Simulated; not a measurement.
A plane-wave DFT run (scalar-relativistic PAW potentials unless the input names others): input and command.

```yaml
crystal:
  lattice:
    - [0.0, 2.35976, 2.08748]
    - [2.35976, 0.0, 2.08748]
    - [2.35976, 2.35976, 0.0]
  atoms:
    - { symbol: B, position: [0.0, 0.0, 0.0] }
    - { symbol: P, position: [0.75, 0.75, 0.75] }
basis:
  ecutwfc: 420
kpoints:
  mp_grid: { grid: [10, 10, 10] }
hamiltonian:
  xc: lda
scf:
  occupations: { method: fermi_dirac, width: 1.0 }
  max_iter: 80
output:
  forces: true
  eigenvalues: true
  stress: true
```

```bash
dft run input.yaml --threads 1 --pin off --max-ram 2560MiB --backend cpu --events-out ev --progress --plain --runs-dir out
```

Abridged log:
```
Basis set: ecut = 420 eV, 475 PW (Γ)
Bands: 11, of which v1, the nominal top of the filled ones, is band 4 counted from 1 (3 counted from 0)
Symmetry: 8 space group operations
k-points: 102 of 1000 (time reversal used)
SCF iter   1: F=—  HF=-876.920907 eV  |F-HF|=—  |Δ(HF+E_count)|=         —  Δρ=9.29e-3  dr2=1.79e-2  ethr=1.77e-3  ⟨swp⟩=5.1  Hψ=7774  notcnv=0
SCF iter   2: F=—  HF=-876.917158 eV  |F-HF|=—  |Δ(HF+E_count)|=   3.75e-3  Δρ=3.87e-3  dr2=2.41e-3  ethr=2.23e-4  ⟨swp⟩=1.2  Hψ=1961  notcnv=0
SCF iter   3: F=—  HF=-876.916776 eV  |F-HF|=—  |Δ(HF+E_count)|=   3.82e-4  Δρ=1.24e-3  dr2=2.90e-4  ethr=3.01e-5  ⟨swp⟩=2.4  Hψ=1564  notcnv=0
SCF iter   4: F=—  HF=-876.916706 eV  |F-HF|=—  |Δ(HF+E_count)|=   6.96e-5  Δρ=2.48e-4  dr2=6.99e-6  ethr=3.62e-6  ⟨swp⟩=1.6  Hψ=1333  notcnv=0
SCF iter   5: F=—  HF=-876.916707 eV  |F-HF|=—  |Δ(HF+E_count)|=   6.69e-7  Δρ=3.05e-5  dr2=1.93e-7  ethr=8.73e-8  ⟨swp⟩=2.8  Hψ=1820  notcnv=0
SCF iter   6: F=-876.916707 eV  HF=-876.916707 eV  |F-HF|=2.22e-10  |Δ(HF+E_count)|=   5.84e-8  Δρ=2.90e-6  dr2=1.10e-9  ethr=1.25e-9  ⟨swp⟩=7.4  Hψ=5808  notcnv=0
SCF 1 converged in 6 iterations: F = -876.916707 eV  dr2 = 1.10e-9
SCF converged after 6 iterations
Free energy (F): -876.916707 eV
Harris-Foulkes:  -876.916707 eV  (|F-HF|=2.22e-10)
Internal energy: -875.552072 eV  (E = F + TS)
E sigma→0 (E₀):  -876.234389 eV
Entropy (-TS):   -1.364635 eV (-682.317 meV/atom)
Fermi energy:    9.556045 eV
--- Forces (eV/Å), atoms counted from 1 ---
  atom   1  B      0.00000000     0.00000000     0.00000000
  atom   2  P      0.00000000     0.00000000     0.00000000
--- Stress (GPa, compression-positive) ---
       -7.933753       0.000000       0.000000
        0.000000      -7.933753       0.000000
        0.000000       0.000000       8.213787
  P = ⅓ Tr σ = -2.5512 GPa (-25.512 kbar)
```

**Question.** What is wrong with this input?

**Answer.** The fault is a smearing of electronvolts (scf.occupations: {"method": "gaussian", "width": 0.05} → {"method": "fermi_dirac", "width": 1.0}, the first being the value of the sound run). Setting it back cures it. The run converged all the same, with an energy at zero smearing 111 meV/atom above the reference's, pressure -2.55 GPa, largest force 0.000 eV/Å, no gap on the mesh, so convergence alone doesn't show that an input is right. A reference run from the same start on usual settings converged with pressure -4.80 GPa, largest force 0.000 eV/Å, no gap on the mesh.

The run took 1.3 s on 1 thread of Intel(R) Xeon(R) 6975P-C (Granite Rapids), on a shared host, peak memory 0.35 GiB.